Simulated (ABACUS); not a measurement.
InP:

```
CELL_PARAMETERS angstrom
4.16811 0.00000 0.00000
-2.08406 3.60969 0.00000
0.00000 0.00000 6.83999
ATOMIC_POSITIONS crystal
In 0.33333 0.66667 0.00020
In 0.66667 0.33333 0.50020
P 0.33333 0.66667 0.37480
P 0.66667 0.33333 0.87480
```

Measurements of this composition are mostly on another form, of space group No. 216.

Base run:

```yaml
Program: ABACUS 3.10.1
Functional: PBE
Potentials_or_basis: SPMS ONCV 1.0 PBE
Cutoff: 966 eV
Density_cutoff: 3864 eV
Basis: plane waves
k_mesh: 5 × 5 × 3
Occupations: fermi-dirac, width 0.05 eV
Spin: no spin polarisation
```

Its results: band gap on the k mesh 0.65 eV, direct; pressure 1.9 GPa; largest force 0.008 eV/Å.

Problem. The run is repeated on the same cell with these changes: potentials or basis from SPMS ONCV 1.0 PBE to GBRV ultrasoft 1.5 PBE; cutoff from 966 eV to 544 eV; density cutoff from 3864 eV to 4354 eV; radial cutoff of the potentials (pseudo_rcut) from 7 bohr to 10 bohr. What comes out?

Solution. Band gap on the k mesh 0.63 eV, direct; pressure 1.1 GPa; largest force 0.007 eV/Å.

Caveats: there are fewer bands than atomic start orbitals, so a level may be missed at k points of high symmetry; spin-orbit coupling is left out, which moves the levels of the heavy elements.

Run times: of two timed runs behind this (PBE single point; inputs of 4 atoms), the shorter took 11 s of wall time and the longer 43 s, on 4 MPI ranks of Intel Xeon Platinum 8488C (Sapphire Rapids). The hosts were shared, so the times are rough.
